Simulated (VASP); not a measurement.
The system is TiNb.

```
Nb Ti
1.0
     1.64100   -2.31805    0.00000
     1.64100    2.31805    0.00000
     0.00000    0.00000    4.64595
Nb Ti
1 1
Direct
  0.00000 0.00000 0.00000
  0.50000 0.50000 0.50000
```

The cell comes from a database or a generator and needn't be the stable form of this composition.

- Program: VASP 6.6.1
- Task: single point
- Functional: PBE
- Potentials or basis: VASP PAW PBE potentials, release 64 (Nb_sv, Ti_sv)
- Cutoff: 520 eV
- k mesh: 10 × 10 × 6
- Occupations: fermi-dirac, width 0.05 eV
- Spin: no spin polarisation

On this cell: pressure -0.9 GPa; largest force under 0.003 eV/Å; band gap on the k mesh none (metal or under the smearing width).

The same run follows on a disturbed copy (atoms moved at random, drawn with an rms of 0.05 Å):

```
Nb Ti
1.0
     1.64100   -2.31805    0.00000
     1.64100    2.31805    0.00000
     0.00000    0.00000    4.64595
Nb Ti
1 1
Direct
  0.01147 0.99875 0.99635
  0.51640 0.50483 0.49720
```

Task: What changes?

Result: The energy (extrapolated to zero smearing) moves by +0.3 meV/atom; pressure -0.9 GPa; largest force 0.060 eV/Å; band gap on the k mesh none (metal or under the smearing width).

Forces on the atoms (eV/Å):
```
Nb   0.059  0.001  0.010
Ti  -0.059 -0.001 -0.010
```

Stress tensor (GPa, compression positive):
```
-1.40  0.00  0.00
 0.00 -0.68  0.00
 0.00  0.00 -0.53
```

Time and hardware: of two timed runs behind this (PBE single point; inputs of 2 atoms), the shorter took 51 s of wall time and the longer 2.1 min, on one MPI rank of AMD EPYC 9R45 (Zen 5). Launch command: `mpirun -np 1 vasp_std > vasp.out`. The hosts were shared, so the times are rough.
